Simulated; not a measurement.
# SiC (Moissanite 3C) (F-43m): further runs

The runs below take SiC (Moissanite 3C) through single point, with PBE.

All numbers are computed with an electronic-structure code; they aren't measurements. Logs are shortened: lines on timing, memory, paths and dates and some standing lists are left out, and cuts for length are marked.

**The experiment to reproduce.**

“Insight into the structural, elastic and electronic properties of a new orthorhombic 6O-SiC polytype”, 2020, pmc:7200658 quotes, for a bulk crystal of SiC: band gap 2.4 eV (indirect).

How close the calculation comes is told below.

**1. The structure**

It takes space group F-43m (No. 216, cubic). The conventional cell has a = 4.358 Å, b = 4.358 Å, c = 4.358 Å, α = 90.00°, β = 90.00°, γ = 90.00°. Si (site symmetry -43m) has 4 C at 1.89 Å as nearest neighbours. C (site symmetry -43m) is surrounded by 4 Si at 1.89 Å.

**2. Single point, PBE**

Input file input.yaml:

```yaml
crystal:
  lattice:
    - [0.0, 2.179, 2.179]
    - [2.179, 0.0, 2.179]
    - [2.179, 2.179, 0.0]
  atoms:
    - { symbol: Si, position: [0.0, 0.0, 0.0] }
    - { symbol: C, position: [0.75, 0.75, 0.75] }
hamiltonian:
  xc: pbe
  pseudopotentials: { kind: paw }
kpoints:
  mp_grid: { grid: [10, 10, 10] }
scf:
  occupations: { method: gaussian, width: 0.018 }
output:
  forces: true
  stress: true
  eigenvalues: true
```

Potentials or basis: built-in PAW.

Run with:

```console
> dft run input.yaml --threads 2 --pin off --max-ram 5632MiB --backend cpu --events-out ev --progress --plain --runs-dir out
```

Output:

```text
Warning: RAYON_NUM_THREADS=2 ignored (pool sized by the plan → 2); use --threads N
Engine: dft, x86_64-unknown-linux-gnu
Pseudopotentials: kind: paw
Pseudopotential: Si, paw, valence charge 4, recommended cutoff 420 eV (normal), Si.paw
Pseudopotential: C, paw, valence charge 4, recommended cutoff 420 eV (normal), C.paw
Functional definition: PBE
  parameter kappa = 0.804
  parameter beta = 0.06672455060314922
  exchange = pbe_x(kappa = kappa, mu = beta*pi^2/3)
  correlation = pbe_c(beta = beta)
Crystal: 2 atoms, lattice volume = 20.692 Å³
Basis set: ecut = 420 eV, 411 PW (Γ), exchange–correlation on 48×48×48 points (8 copies of the dense FFT grid, shifted against one another)
Bands: 8, of which v1, the nominal top of the filled ones, is band 4 counted from 1 (3 counted from 0)
Symmetry: 24 space group operations
Space group: F-43m (ITA 216), of the structure as read, at distance tolerance 2.7e-5 Å
k-points: 47 of 1000 (time reversal used)
Non-local potential: Si, projectors of the file, l = 0: 2, l = 1: 2, l = 2: 2
Non-local potential: C, projectors of the file, l = 0: 2, l = 1: 2, l = 2: 1
PAW form: soft (Blöchl's): semilocal exchange-correlation on the pseudo side does not see the compensation charge
PAW one-centre angular grid: Si, 110 points (default); XC on 64 Gauss nodes
PAW one-centre angular grid: C, 110 points (default); XC on 64 Gauss nodes
Initial density: superposition of atomic densities (neutral atoms: chi_scale 0, normalization atom), corrected by the library's trained network
Initial wavefunctions: pseudopotential atomic-orbital guess
Functional: x = pbe(κ = 0.804, μ = 0.2195149727645171), c = pbe(β = 0.06672455060314922)
SCF iter   1: F=—  HF=-887.156963 eV  |F-HF|=—  |Δ(HF+E_count)|=         —  Δρ=2.26e-3  dr2=1.09e-3  ethr=1.77e-3  ⟨swp⟩=6.1  Hψ=3207  notcnv=0
preconditioner: auto → none  [insulator: Δε(μ)=1.336 eV  Ē_g=14.040 eV  σ=0.018 eV  W_gap=1.00  n_scr=0 (ndim 8)  ℏωp=23.1 eV  f_vac=0.000  D(μ)=0.00/eV (n_scr^D=0)  ε∞_Penn≈3.7]
SCF iter   2: F=—  HF=-887.156951 eV  |F-HF|=—  |Δ(HF+E_count)|=   1.18e-5  Δρ=8.43e-4  dr2=9.22e-5  ethr=1.36e-5  ⟨swp⟩=2.4  Hψ=1069  notcnv=0
SCF iter   3: F=—  HF=-887.156961 eV  |F-HF|=—  |Δ(HF+E_count)|=   9.98e-6  Δρ=3.59e-4  dr2=6.50e-6  ethr=1.15e-6  ⟨swp⟩=2.6  Hψ=558  notcnv=0
SCF iter   4: F=—  HF=-887.156988 eV  |F-HF|=—  |Δ(HF+E_count)|=   2.65e-5  Δρ=4.17e-5  dr2=3.07e-7  ethr=8.12e-8  ⟨swp⟩=2.1  Hψ=549  notcnv=0
iter 5 did not close the SCF: its close was put off for the readings that it lacked (scf_convergence_deferred on its scf_iter line)
SCF iter   5: F=-887.156988 eV  HF=-887.156988 eV  |F-HF|=1.89e-9  |Δ(HF+E_count)|=   1.60e-7  Δρ=2.96e-6  dr2=7.38e-10  ethr=3.84e-9  ⟨swp⟩=2.2  Hψ=554  notcnv=0
SCF iter   6: F=-887.156988 eV  HF=-887.156988 eV  |F-HF|=3.14e-11  |Δ(HF+E_count)|=   2.13e-9  Δρ=3.21e-7  dr2=9.63e-12  ethr=9.23e-12  ⟨swp⟩=1.5  Hψ=1126  notcnv=0
SCF 1 converged in 6 iterations: F = -887.156988 eV  dr2 = 9.63e-12
SCF converged after 6 iterations
Free energy (F): -887.156988 eV
Harris-Foulkes:  -887.156988 eV  (|F-HF|=3.14e-11)
Internal energy: -887.156988 eV  (E = F + TS)
E sigma→0 (E₀):  -887.156988 eV
Fermi energy:    10.159343 eV
--- Per-component energies (eV) ---
  E_band       = 28.694761
  E_kinetic    = 135.723461
  E_local      = -104.408718  (includes V_loc(G=0)·N_el)
  E_nonlocal   = 51.849445
  E_hartree    = 32.057423
  E_xc         = -105.503257
  E_vxc        = -109.369885  (∫ρ·V_xc dr)
  E_paw        = -612.091573  (= ΣΔE_a)
  E_vpaw       = -9.214387  (= ΣTr[D̂ρ^β])
  E_aug_tail   = 0.000011  (compensation charges beyond the density's cutoff)
  E_ewald      = -284.783780
  E_smearing   = -0.000000  (= −TS)
  E_closure    = 0.000000  (closes the sum)
  Σ components = -887.156988   (vs F -887.156988, Δ=0.00e0)
--- Forces (eV/Å), atoms counted from 1 ---
  atom   1  Si    -0.00000000    -0.00000000     0.00000000
  atom   2  C      0.00000000    -0.00000000    -0.00000000
  max |Σ_I F_I| component: 1.11e-16 eV/Å
--- Stress (GPa, compression-positive) ---
        3.270197      -0.000000       0.000000
       -0.000000       3.270197       0.000000
        0.000000       0.000000       3.270197
  P = ⅓ Tr σ = 3.2702 GPa (32.702 kbar)
--- Band table (eV; the first three rows and the last of 47) ---
  k-point 0: bands = ["-5.9243", "9.4796", "9.4796", "9.4796", "15.6933", "16.7893", "16.7893", "16.7893"]
  k-point 1: bands = ["-5.7288", "8.4712", "9.3460", "9.3460", "15.9607", "17.0320", "17.0320", "17.0581"]
  k-point 2: bands = ["-5.1514", "6.3515", "9.0392", "9.0392", "15.6774", "17.3902", "17.3902", "18.2526"]
  k-point 46: bands = ["-0.6988", "2.3441", "4.6856", "4.9084", "14.1642", "17.5362", "19.5053", "20.6798"]
```

It took 0.94 s on 2 threads of Intel Xeon at 2.70GHz, shared host; peak memory 0.3 GiB.

Results:

```
Free energy            : -887.1570 eV
Pressure               : 3.3 GPa
Band gap on the k mesh : 1.36 eV, indirect (least direct gap 4.55 eV)
```

Levels at points of the mesh, in eV from the valence-band top:
```
             k point  band 1  band 2  band 3  band 4  band 5  band 6  band 7  band 8
  (0.00, 0.00, 0.00)  -15.40    0.00    0.00    0.00    6.21    7.31    7.31    7.31
 (0.00, 0.00, -0.50)  -11.84   -8.53   -1.05   -1.05    5.43    7.23    7.23   10.04
(0.00, -0.50, -0.50)  -10.38   -7.80   -3.19   -3.19    1.36    4.33   14.02   14.02
```

**3. Single point, PBE**

input.yaml: that of step 2 with these lines changed.

```diff
@@ -14,3 +14,3 @@
 scf:
-  occupations: { method: gaussian, width: 0.018 }
+  occupations: { method: gaussian, width: 0.019 }
 output:
```

Potentials or basis: built-in PAW.

Run with:

```console
> dft run input.yaml --threads 2 --pin off --max-ram 5632MiB --backend cpu --events-out ev --progress --plain --runs-dir out
```

It took 1.1 s on 2 threads of Intel Xeon at 2.70GHz, shared host; peak memory 0.29 GiB.

Results (log left out):

```
Free energy            : -887.1570 eV
Pressure               : 3.3 GPa
Band gap on the k mesh : 1.36 eV, indirect (least direct gap 4.55 eV)
```

Levels at points of the mesh, in eV from the valence-band top:
```tsv
k point	band 1	band 2	band 3	band 4	band 5	band 6	band 7	band 8
(0.00, 0.00, 0.00)	-15.40	0.00	0.00	0.00	6.21	7.31	7.31	7.31
(0.00, 0.00, -0.50)	-11.84	-8.53	-1.05	-1.05	5.43	7.23	7.23	10.04
(0.00, -0.50, -0.50)	-10.38	-7.80	-3.19	-3.19	1.36	4.33	14.02	14.02
```

**4. Single point, PBE**

input.yaml: that of step 3 with these lines changed.

```diff
@@ -14,3 +14,3 @@
 scf:
-  occupations: { method: gaussian, width: 0.019 }
+  occupations: { method: gaussian, width: 0.02 }
 output:
```

Run with:

```console
> dft run input.yaml --threads 2 --pin off --max-ram 5632MiB --backend cpu --events-out ev --progress --plain --runs-dir out
```

Wall time 1 s (2 threads of Intel Xeon at 2.70GHz, shared host); peak memory 0.3 GiB.

The run converged. Its results:

| Quantity | Value |
| --- | --- |
| Free energy | -887.1570 eV |
| Pressure | 3.3 GPa |
| Band gap on the k mesh | 1.36 eV, indirect (least direct gap 4.55 eV) |

Levels at points of the mesh, in eV from the valence-band top:
```tsv
k point	band 2	band 3	band 4	band 5	band 6	band 7
(0.00, 0.00, 0.00)	0.00	0.00	0.00	6.21	7.31	7.31
(0.00, 0.00, -0.50)	-8.53	-1.05	-1.05	5.43	7.23	7.23
(0.00, -0.50, -0.50)	-7.80	-3.19	-3.19	1.36	4.33	14.02
```

**5. Single point, PBE**

input.yaml: that of step 4 with these lines changed.

```diff
@@ -14,3 +14,3 @@
 scf:
-  occupations: { method: gaussian, width: 0.02 }
+  occupations: { method: gaussian, width: 0.021 }
 output:
@@ -19 +19,5 @@
   eigenvalues: true
+  write_density: true
+  write_potential: true
+  elf: true
+  volumetric_format: npy
```

Potentials or basis: built-in PAW.

Run with:

```console
> dft run input.yaml --threads 2 --pin off --max-ram 5632MiB --backend cpu --events-out ev --progress --plain --runs-dir out
```

Output:

```text
Warning: RAYON_NUM_THREADS=2 ignored (pool sized by the plan → 2); use --threads N
[... 9 set-up lines as earlier in the session ...]
Crystal: 2 atoms, lattice volume = 20.692 Å³
Basis set: ecut = 420 eV, 411 PW (Γ), exchange–correlation on 48×48×48 points (8 copies of the dense FFT grid, shifted against one another)
Bands: 8, of which v1, the nominal top of the filled ones, is band 4 counted from 1 (3 counted from 0)
[... 2 set-up lines as earlier in the session ...]
k-points: 47 of 1000 (time reversal used)
[... 8 set-up lines as earlier in the session ...]
SCF iter   1: F=—  HF=-887.156966 eV  |F-HF|=—  |Δ(HF+E_count)|=         —  Δρ=2.26e-3  dr2=1.09e-3  ethr=1.77e-3  ⟨swp⟩=6.1  Hψ=3140  notcnv=0
preconditioner: auto → none  [insulator: Δε(μ)=1.336 eV  Ē_g=14.040 eV  σ=0.021 eV  W_gap=1.00  n_scr=0 (ndim 8)  ℏωp=23.1 eV  f_vac=0.000  D(μ)=0.00/eV (n_scr^D=0)  ε∞_Penn≈3.7]
SCF iter   2: F=—  HF=-887.156950 eV  |F-HF|=—  |Δ(HF+E_count)|=   1.68e-5  Δρ=8.43e-4  dr2=9.23e-5  ethr=1.36e-5  ⟨swp⟩=2.5  Hψ=1063  notcnv=0
SCF iter   3: F=—  HF=-887.156961 eV  |F-HF|=—  |Δ(HF+E_count)|=   1.15e-5  Δρ=3.59e-4  dr2=6.51e-6  ethr=1.15e-6  ⟨swp⟩=2.6  Hψ=558  notcnv=0
SCF iter   4: F=—  HF=-887.156988 eV  |F-HF|=—  |Δ(HF+E_count)|=   2.65e-5  Δρ=4.17e-5  dr2=3.09e-7  ethr=8.13e-8  ⟨swp⟩=2.1  Hψ=550  notcnv=0
iter 5 did not close the SCF: its close was put off for the readings that it lacked (scf_convergence_deferred on its scf_iter line)
SCF iter   5: F=-887.156988 eV  HF=-887.156988 eV  |F-HF|=1.85e-9  |Δ(HF+E_count)|=   1.57e-7  Δρ=2.96e-6  dr2=7.57e-10  ethr=3.86e-9  ⟨swp⟩=2.2  Hψ=551  notcnv=0
SCF iter   6: F=-887.156988 eV  HF=-887.156988 eV  |F-HF|=3.25e-11  |Δ(HF+E_count)|=   1.85e-9  Δρ=3.25e-7  dr2=9.69e-12  ethr=9.46e-12  ⟨swp⟩=4.5  Hψ=1687  notcnv=0
SCF 1 converged in 6 iterations: F = -887.156988 eV  dr2 = 9.69e-12
SCF converged after 6 iterations
Free energy (F): -887.156988 eV
Harris-Foulkes:  -887.156988 eV  (|F-HF|=3.25e-11)
Internal energy: -887.156988 eV  (E = F + TS)
E sigma→0 (E₀):  -887.156988 eV
Fermi energy:    10.159343 eV
--- Per-component energies (eV) ---
  E_band       = 28.694762
  E_kinetic    = 135.723461
  E_local      = -104.408718  (includes V_loc(G=0)·N_el)
  E_nonlocal   = 51.849445
  E_hartree    = 32.057423
  E_xc         = -105.503256
  E_vxc        = -109.369885  (∫ρ·V_xc dr)
  E_paw        = -612.091573  (= ΣΔE_a)
  E_vpaw       = -9.214387  (= ΣTr[D̂ρ^β])
  E_aug_tail   = 0.000011  (compensation charges beyond the density's cutoff)
  E_ewald      = -284.783780
  E_smearing   = -0.000000  (= −TS)
  E_closure    = 0.000000  (closes the sum)
  Σ components = -887.156988   (vs F -887.156988, Δ=0.00e0)
--- Forces (eV/Å), atoms counted from 1 ---
  atom   1  Si    -0.00000000     0.00000000     0.00000000
  atom   2  C      0.00000000    -0.00000000     0.00000000
  max |Σ_I F_I| component: 6.01e-17 eV/Å
--- Stress (GPa, compression-positive) ---
        3.270198       0.000000      -0.000000
        0.000000       3.270198       0.000000
       -0.000000       0.000000       3.270198
  P = ⅓ Tr σ = 3.2702 GPa (32.702 kbar)
--- Band table (eV; the first three rows and the last of 47) ---
  k-point 0: bands = ["-5.9243", "9.4796", "9.4796", "9.4796", "15.6933", "16.7893", "16.7893", "16.7893"]
  k-point 1: bands = ["-5.7288", "8.4712", "9.3460", "9.3460", "15.9607", "17.0320", "17.0320", "17.0581"]
  k-point 2: bands = ["-5.1514", "6.3515", "9.0392", "9.0392", "15.6774", "17.3902", "17.3902", "18.2526"]
  k-point 46: bands = ["-0.6988", "2.3441", "4.6856", "4.9084", "14.1642", "17.5362", "19.5053", "20.6798"]
```

rho_z.tsv:

```text
# z_ang	rho[e/angstrom^3]
# format = dft-planar-average/11
# lattice	0.000000000	2.179000000	2.179000000
# lattice	2.179000000	0.000000000	2.179000000
# lattice	2.179000000	2.179000000	0.000000000
# sites	2
# site	14	0.000000000	0.000000000	0.000000000
# site	6	3.268500000	3.268500000	3.268500000
0.000000	4.125177e-1
0.128399	3.506153e-1
0.256798	2.992018e-1
0.385196	2.608449e-1
0.513595	2.353251e-1
0.641994	2.204948e-1
[... 16 lines left out ...]
2.824774	5.427550e-1
2.953173	4.792894e-1
```

v_z.tsv:

```text
# z_ang	v_es[eV]	v_tot[eV]
# format = dft-planar-average/11
# xc	pbe
# density_cutoff_ev	1680
# datasets	Si=:simpson_from_first_knot:soft	C=:simpson_from_first_knot:soft
# lattice	0.000000000	2.179000000	2.179000000
# lattice	2.179000000	0.000000000	2.179000000
# lattice	2.179000000	2.179000000	0.000000000
# sites	2
# site	14	0.000000000	0.000000000	0.000000000
# site	6	3.268500000	3.268500000	3.268500000
0.000000	-4.309815e0	-1.736409e1
0.128399	-3.383875e0	-1.588449e1
0.256798	-2.181716e0	-1.401989e1
0.385196	-6.011887e-1	-1.171028e1
0.513595	1.313977e0	-9.050400e0
0.641994	3.454592e0	-6.299523e0
[... 16 lines left out ...]
2.824774	-5.717656e0	-1.938915e1
2.953173	-5.109042e0	-1.855907e1
```

It took 1.1 s on 2 threads of Intel Xeon at 2.70GHz, shared host; peak memory 0.3 GiB.

What came out:

| Item | Value |
| --- | --- |
| Free energy | -887.1570 eV |
| Pressure | 3.3 GPa |
| Band gap on the k mesh | 1.36 eV, indirect (least direct gap 4.55 eV) |

**6. Summary**

| smearing | gap on the mesh (eV) | pressure (GPa) |
| --- | --- | --- |
| gaussian 0.018 eV | 1.36 | 3.3 |
| gaussian 0.019 eV | 1.36 | 3.3 |
| gaussian 0.02 eV | 1.36 | 3.3 |
| gaussian 0.021 eV | 1.36 | 3.3 |

Alike in all rows: task single point; level PBE; potentials or basis built-in PAW; no spin polarisation; cell as given; k mesh 10 × 10 × 10; cutoff (eV) 420.

On the cell as given the gap runs from 1.36 eV (PBE) to 1.36 eV (PBE).

Absolute energies hang on the potentials; compare differences alone.

**7. Against experiment**

Step 2. A measured gap of SiC is 2.4 eV (indirect; quoted in “Insight into the structural, elastic and electronic properties of a new orthorhombic 6O-SiC polytype”, 2020, pmc:7200658); the calculated 1.36 eV misses it by -1.04 eV. The value is that of PBE on a finite k mesh, which can miss the band edges, without temperature or zero-point motion. Semilocal functionals fall short of measured gaps as a rule.

Step 3. Measured gap of SiC: 2.4 eV (indirect; quoted in “Insight into the structural, elastic and electronic properties of a new orthorhombic 6O-SiC polytype”, 2020, pmc:7200658). This calculation gives 1.36 eV (-1.04 eV). The value is that of PBE on a finite k mesh, which can miss the band edges, without temperature or zero-point motion. Semilocal functionals fall short of measured gaps as a rule.

Step 4. A measured gap of SiC is 2.4 eV (indirect; quoted in “Insight into the structural, elastic and electronic properties of a new orthorhombic 6O-SiC polytype”, 2020, pmc:7200658); the calculated 1.36 eV misses it by -1.04 eV. The value is that of PBE on a finite k mesh, which can miss the band edges, without temperature or zero-point motion. Semilocal functionals fall short of measured gaps as a rule.

Step 5. Measured gap of SiC: 2.4 eV (indirect; quoted in “Insight into the structural, elastic and electronic properties of a new orthorhombic 6O-SiC polytype”, 2020, pmc:7200658). This calculation gives 1.36 eV (-1.04 eV). The value is that of PBE on a finite k mesh, which can miss the band edges, without temperature or zero-point motion. Semilocal functionals fall short of measured gaps as a rule.
